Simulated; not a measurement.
CO2:

```xyz
6
Lattice="2.6359 -2.3874 0.0000 2.6359 2.3874 0.0000 0.0000 0.0000 6.5872" Properties=species:S:1:pos:R:3 pbc="T T T"
O     2.6359    0.9239    4.0060
O     2.6359   -0.9239    2.5811
O     2.6359    1.4635    0.7124
O     2.6359   -1.4635    5.8747
C     2.6359    0.0000    3.2936
C     0.0000    0.0000    0.0000
```

The cell comes from a database or a generator and needn't be the stable form of this composition.

Base run:

| Property | Result |
| --- | --- |
| Program | unnamed code |
| Functional | r2SCAN |
| Potentials or basis | all-electron LAPW, scalar-relativistic |
| Cutoff | 800 eV |
| Density cutoff | 3200 eV |
| Basis error allowed | 0.002 eV/atom |
| k mesh | 8 × 8 × 4 |
| Occupations | fermi-dirac, width 0.05 eV |
| Spin | no spin polarisation |

Its results: band gap on the k mesh 7.25 eV, indirect (least direct gap 7.82 eV); pressure -1.8 GPa; largest force 0.768 eV/Å.

**Question.** The run is repeated on the same cell with these changes: functional from r2SCAN to LDA. What comes out?

**Answer.** Band gap on the k mesh 6.33 eV, indirect (least direct gap 6.91 eV); pressure -2.6 GPa; largest force 0.507 eV/Å.

r2SCAN gives the wider gap, since meta-GGAs in the generalised Kohn-Sham scheme recover part of the derivative discontinuity.

Not every run made on this cell is shown here.

Wall-clock times with 6 atoms in the input: LDA band structure, 35 s; r2SCAN band structure, 37 s. They ran on 4 threads of Intel Xeon 6975P-C (Granite Rapids). The times give a sense of scale, and aren't a controlled comparison. The hosts were shared, so the times are rough. The program was a development build.
